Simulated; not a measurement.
## SiS2 with Ge replacing Si: Gradients around a point defect

Defect: Ge replacing Si, neutral cell, 36 atoms; a supercell of SiS2 (space group Ibam) built from a structure deposited in the COD, with the ions relaxed around the defect (PBE).

```
Ge Si S
1.0
    -2.78200    4.77250    8.32800
     5.56400   -9.54500    0.00000
     5.56400    9.54500   -5.55200
Ge Si S
1 11 24
Cartesian
  -0.0001 0.0000 4.1563
  2.7813 4.7706 1.3959
  2.7821 -4.7724 6.9029
  5.5655 0.0021 4.1719
  2.7820 -4.7725 1.4093
  5.5632 -0.0002 -1.3804
  0.0001 0.0001 1.3245
  2.7817 4.7719 -1.3803
  2.7820 -4.7725 4.1560
  5.5643 0.0015 1.3957
  -0.0001 -0.0001 6.9880
  2.7819 4.7715 4.1720
  1.1793 1.1394 -0.0521
  3.9571 5.9083 -2.7662
  3.9623 -3.6335 2.7830
  6.7372 1.1356 0.0063
  1.2004 1.1598 5.6398
  3.9562 5.9055 2.7833
  1.6075 3.6361 2.7848
  4.3634 8.3850 0.0877
  4.3912 -1.1344 5.5580
  7.1669 3.6333 2.7239
  4.3888 -1.1336 0.0087
  7.1657 3.6335 -2.7690
  7.1696 -3.6408 0.0080
  9.9272 1.1593 -2.8788
  4.3916 1.1373 2.7843
  7.1674 5.9135 -0.0230
  1.6070 5.9063 5.5592
  4.3843 10.6841 2.8123
  1.2009 -1.1591 2.6732
  3.9559 3.6369 0.0076
  -1.6033 3.6316 5.5290
  1.1756 8.4127 2.7836
  3.9614 -5.9118 0.0363
  6.7383 -1.1349 -2.7677
```

Atoms are numbered from 1 in the order listed; like atoms form one site, named after its first atom.

The defect sits at fractional position (0.4991, 0.2495, 0.0000).

Computed with an electronic-structure code: DFT, PBE, plane waves and PAW, scalar-relativistic, 420 eV cutoff, Γ-centred 3×3×2 k-points, Fermi–Dirac smearing 0.01 eV.

V_zz is the principal component of the electric field gradient with the largest magnitude, η = (V_xx − V_yy)/V_zz and C_Q = eQV_zz/h.

Moments used: Q(73Ge) = -196.0 mb; Q(33S) = -69.40 mb. A dash for C_Q marks nuclei without such a moment.

The last gradient column comes from a run on the pure host: its own cell of 6 atoms at the same lattice, PBE, 8×8×8 k-points, ions relaxed with PBE. Small differences can come from the two k-meshes.

Problem. List the sites by distance from the defect with their parameters.

Solution. The run is not spin-polarised.

```csv
site,atoms alike,distance (Å),to the next image (Å),V_zz (10²¹ V/m²),η,C_Q (MHz),V_zz (η) in the pure host
Ge,1,0.00,9.99,-1.46,0.44,6.93,Si -0.44 (0.62)
S26,2,2.23,7.90,-15.67,0.61,26.3,-13.21 (0.61)
S17,2,2.23,8.11,-15.66,0.61,26.3,-13.21 (0.61)
Si11,1,2.83,7.79,-0.35,0.79,–,-0.44 (0.62)
Si7,1,2.83,7.79,-0.35,0.79,–,-0.44 (0.62)
S28,2,4.20,7.15,-13.19,0.52,22.1,-13.21 (0.61)
S14,2,4.21,6.98,-13.22,0.61,22.2,-13.21 (0.61)
S30,2,4.52,5.72,-13.12,0.52,22.0,-13.21 (0.61)
S13,2,4.52,6.77,-13.13,0.53,22.0,-13.21 (0.61)
Si10,1,6.21,6.22,-0.45,0.61,–,-0.44 (0.62)
S29,2,6.28,6.97,-13.20,0.61,22.2,-13.21 (0.61)
```

The nearest sites are listed, then the nearest (where missing) and the farthest of each element: 11 of 24 sites, with |V_zz| up to 13.21 on the others.

Against the pure host, among the host's own atoms, the gradient tensor moves most on S26 at 2.23 Å, by 3.42 along its most changed direction (V_zz from -13.21 to -15.67); on S29, the farthest listed (6.28 Å), it moves by 0.02.

The impurity has 4 S at 2.23 Å.

The defect repeats with the cell of 36 atoms, so it feels its images. Si10 and S29 lie about as near to a second image as to the first, so V_zz and η there (zeros too) aren't those beside a lone defect. The shape of the repeated cell lowers the symmetry of the defect's site from 222 to 1, so η and the spread among like neighbours partly reflect the cell.

The relaxation (4 steps) took 11 min of wall time (11 min of CPU time) and 2 GiB at its peak, on 1 thread of Arm Neoverse V1 (aarch64; 8 cores open to the job, memory cap 3.0 GiB, no GPU), a shared host with a load of 0.3 a core.
